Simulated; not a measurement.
Sr:

```xyz
1
Lattice="0.0000 3.0423 3.0423 3.0423 0.0000 3.0423 3.0423 3.0423 0.0000" Properties=species:S:1:pos:R:3 pbc="T T T"
Sr    0.0000    0.0000    0.0000
```

Base run:

| Property | Result |
| --- | --- |
| Program | unnamed code |
| Functional | PBEsol |
| Potentials or basis | all-electron LAPW, scalar-relativistic |
| Cutoff | 69 eV (chosen from the basis error) |
| Basis error allowed | 0.001 eV/atom |
| k mesh | 8 × 8 × 8 |
| Occupations | fermi-dirac, width 0.05 eV |
| Spin | no spin polarisation |

Its results: pressure -0.9 GPa.

Problem. The run is repeated on the same cell with these changes: functional from PBEsol to r2SCAN. What comes out?

Solution. Pressure 0.1 GPa.

Time and hardware: of two timed runs behind this, the shorter needed 2 s of wall time and the longer 4.6 s, on one thread of AMD EPYC 7R43 (Zen 3) or Intel Xeon Platinum 8488C (Sapphire Rapids). Shared hosts; development build.
